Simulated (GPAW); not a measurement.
The system is TaSe2.

```
CELL_PARAMETERS angstrom
3.50985 0.00000 0.00000
-1.75492 3.03962 0.00000
0.00000 0.00000 6.59960
ATOMIC_POSITIONS crystal
Ta 0.00000 0.00000 0.00000
Se 0.33333 0.66667 0.24661
Se 0.66667 0.33333 0.75339
```

The cell is a database's computed one.

* Program: GPAW 26.7.0
* Task: relaxation of cell and atoms
* Functional: PBEsol
* Potentials or basis: PAW data sets generated in the run's folder for this functional
* Cutoff: 600 eV
* Basis: pw
* k mesh: 9 × 9 × 4
* Occupations: fermi-dirac, width 0.05 eV
* Spin: no spin polarisation

At the start: pressure -2.5 GPa; volume 23.47 Å³/atom.

Q: How do energy, volume and symmetry change on relaxing?

A: Over 29 steps the energy falls by 19.6 meV/atom and the volume is 21.20 Å³/atom (-9.7 %); space group P-3m1 (No. 164, to 0.05 Å).

The path:
```csv
step,energy change (eV),largest force (eV/Å),pressure (GPa),volume (Å³)
1,0.0000,0.0467,-2.47,70.41
2,-0.0047,0.0844,-2.16,70.15
3,-0.0124,0.1481,-1.60,69.68
4,-0.0210,0.2152,-0.92,69.06
5,-0.0293,0.2542,-0.34,68.38
6,-0.0372,0.2370,-0.02,67.72
7,-0.0438,0.1538,-0.01,67.13
8,-0.0466,0.0215,-0.22,66.60
9,-0.0467,0.0228,-0.21,66.60
10,-0.0468,0.0255,-0.20,66.59
11,-0.0469,0.0292,-0.18,66.57
12,-0.0470,0.0337,-0.17,66.55
13,-0.0472,0.0386,-0.15,66.53
14,-0.0475,0.0434,-0.13,66.51
15,-0.0477,0.0477,-0.12,66.48
16,-0.0480,0.0514,-0.11,66.45
17,-0.0484,0.0538,-0.11,66.41
18,-0.0488,0.0543,-0.13,66.36
19,-0.0494,0.0525,-0.16,66.30
20,-0.0501,0.0487,-0.20,66.23
21,-0.0509,0.0441,-0.24,66.13
22,-0.0518,0.0406,-0.26,65.99
23,-0.0529,0.0400,-0.25,65.81
24,-0.0541,0.0421,-0.20,65.56
25,-0.0554,0.0424,-0.13,65.26
26,-0.0568,0.0338,-0.09,64.91
27,-0.0579,0.0143,-0.08,64.52
28,-0.0587,0.0008,-0.02,64.07
29,-0.0588,0.0002,0.12,63.60
```

Final structure:
```xyz
3
Lattice="3.4202 0.0000 0.0000 -1.7101 2.9620 0.0000 0.0000 0.0000 6.2781" Properties=species:S:1:pos:R:3 pbc="T T T"
Ta    0.0000    0.0000    0.0000
Se    0.0000    1.9746    1.6688
Se    1.7101    0.9873    4.6093
```

Caveat: the real-space grid changes only in steps as the cell moves; this functional lacks dispersion, which binds the layers, so the pressure and a relaxed spacing across them are unreliable.

The PBEsol cell relaxation behind this (3 atoms in its input) took 16 min on one thread of Arm Neoverse V1. The host was shared with other jobs.
